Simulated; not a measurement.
RbTh₂Se₆

Method: PBE, scalar-relativistic; no spin polarisation; PAW, 420 eV, Γ-centred 8×8×8 mesh, 0.05 eV Gaussian smearing. The datasets are the program's generated set soft_2.

```cif
data_structure
_symmetry_space_group_name_H-M 'P 1'
_symmetry_Int_Tables_number 1
_cell_length_a 12.0230
_cell_length_b 12.0230
_cell_length_c 12.0230
_cell_angle_alpha 159.628
_cell_angle_beta 152.986
_cell_angle_gamma 34.071
_cell_volume 274.55
loop_
_atom_site_label
_atom_site_type_symbol
_atom_site_fract_x
_atom_site_fract_y
_atom_site_fract_z
_atom_site_occupancy
Rb1 Rb 0.00000 0.00000 0.00000 1
Se1 Se 0.14731 0.39112 0.75619 1
Se2 Se 0.22856 0.22856 0.00000 1
Se3 Se 0.36508 0.60888 0.75619 1
Se4 Se 0.63492 0.39112 0.24381 1
Se5 Se 0.85269 0.60888 0.24381 1
Se6 Se 0.77144 0.77144 0.00000 1
Th1 Th 0.31975 0.81975 0.50000 1
Th2 Th 0.68025 0.18025 0.50000 1
```

The chain of runs began from a structure of the Materials Project database, expanded in volume; all values here are this work's own. Such entries can be computed or ordered models and not known phases.

The geometry was relaxed with PBE and stays fixed; the gap of the first row includes a band path, the others are on their meshes. A negative pressure means that the level wants a smaller cell.

| level | k-mesh | gap (eV) | P (GPa) | f electrons (Löwdin) | rough cost (core-min) |
| --- | --- | --- | --- | --- | --- |
| PBE | 8×8×8 | metal | 0.0 | 0.65 | – |
| PBEsol | 8×8×8 | metal | -2.5 | 0.65 | 4 |

(1) Give the gap and the pressure for LDA (8×8×8).

Answer:

(1) Gap zero (metallic), pressure -3.9 GPa; cost of the order of 3 core-minutes.

**Reading the ladder.**

To first order a pressure P at this geometry moves the equilibrium volume by ΔV/V ≈ P/B0, with B0 = 33 GPa from PBE's equation of state: PBEsol −2.52/32.7 = −7.7 %, about 28.2 Å³/atom; LDA −3.91/32.7 = −12.0 %, about 26.9 Å³/atom (from 30.51). These are estimates, not relaxations, and those over 6 % overshoot where the cell shrinks, since it stiffens.

The pressures rise from LDA over PBEsol to PBE. The gradient terms favour an uneven density and so weaken the binding; PBEsol's are smaller than PBE's, and LDA has none.

No row holds spin–orbit coupling, which matters for elements this heavy.

The cell is a metal with an odd number of electrons, and spin polarisation wasn't tried.

Pressures are a third of the stress tensor's trace; costs are rough, on shared cores.

All three functionals leave RbTh₂Se₆ metallic, and the likely reason lies in the selenium sublattice. With Rb⁺ and Th⁴⁺, the compound is ThSe₃ reduced by the alkali metal's electron, which has to enter Se–Se σ* states. The coordinates fit this: part of the selenium forms nearly evenly spaced rows, with contacts longer than a single bond but far shorter than a van der Waals contact. The f population of 0.65 probably reflects Se p–Th 5f covalency rather than a localised f electron.

The metallicity disagrees with experiment, where the compound is a semiconductor whose selenium rows are broken by a charge-density wave into diselenide pairs and isolated selenide ions. The small cell used here can't hold that superstructure, so the partly filled σ* band survives whichever functional is chosen. The zero gap therefore describes the averaged subcell, not the real material, and the calculation doesn't show how large a gap the distortion would open.

Hardware used for the timed runs behind this: 4 threads of Intel Xeon Platinum 8259CL (Skylake/Cascade Lake), where recorded. Some hosts were shared with other jobs. The program was a development build.
